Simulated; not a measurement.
The system is CsBr.

```
Cs Br
1.0
     0.00000    3.66104    3.66104
     3.66104    0.00000    3.66104
     3.66104    3.66104    0.00000
Cs Br
1 1
Direct
  0.00000 0.00000 0.00000
  0.50000 0.50000 0.50000
```

The cell comes from a database or a generator and needn't be the stable form of this composition.

```yaml
Program: an electronic-structure code
Task: relaxation of cell and atoms
Functional: RPBE
Potentials_or_basis: built-in PAW
Cutoff: 420 eV
Density_cutoff: 2520 eV
k_mesh: 6 × 6 × 6
Occupations: methfessel-paxton, width 0.15 eV
Spin: spin-orbit coupling, no magnetisation
```

At the start: volume 49.07 Å³/atom.

Q: Where does the relaxation end?

A: Over 5 steps the energy falls by 25.4 meV/atom and the volume is 55.72 Å³/atom (+13.6 %); space group Fm-3m (No. 225, to 0.05 Å).

Step by step:
```
step  energy change (eV)  largest force (eV/Å)  volume (Å³)
   1              0.0000                0.0000        98.14
   2             -0.0304                0.0000       102.73
   3             -0.0499                0.0000       109.80
   4             -0.0506                0.0000       111.45
   5             -0.0508                0.0000       111.45
```

Final structure:
```cif
data_structure
_symmetry_space_group_name_H-M 'P 1'
_symmetry_Int_Tables_number 1
_cell_length_a 5.4017
_cell_length_b 5.4017
_cell_length_c 5.4017
_cell_angle_alpha 60.000
_cell_angle_beta 60.000
_cell_angle_gamma 60.000
_cell_volume 111.45
loop_
_atom_site_label
_atom_site_type_symbol
_atom_site_fract_x
_atom_site_fract_y
_atom_site_fract_z
_atom_site_occupancy
Cs1 Cs 0.00000 0.00000 0.00000 1
Br1 Br 0.50000 0.50000 0.50000 1
```

Caveat: the potentials were made for another functional, which shifts forces and pressure.

Time and hardware: the RPBE cell relaxation with spin-orbit coupling behind this (2 atoms in its input) took 21 s of wall time on 2 threads of Arm Neoverse V1. The host was shared, so the time is rough. The program was a development build.
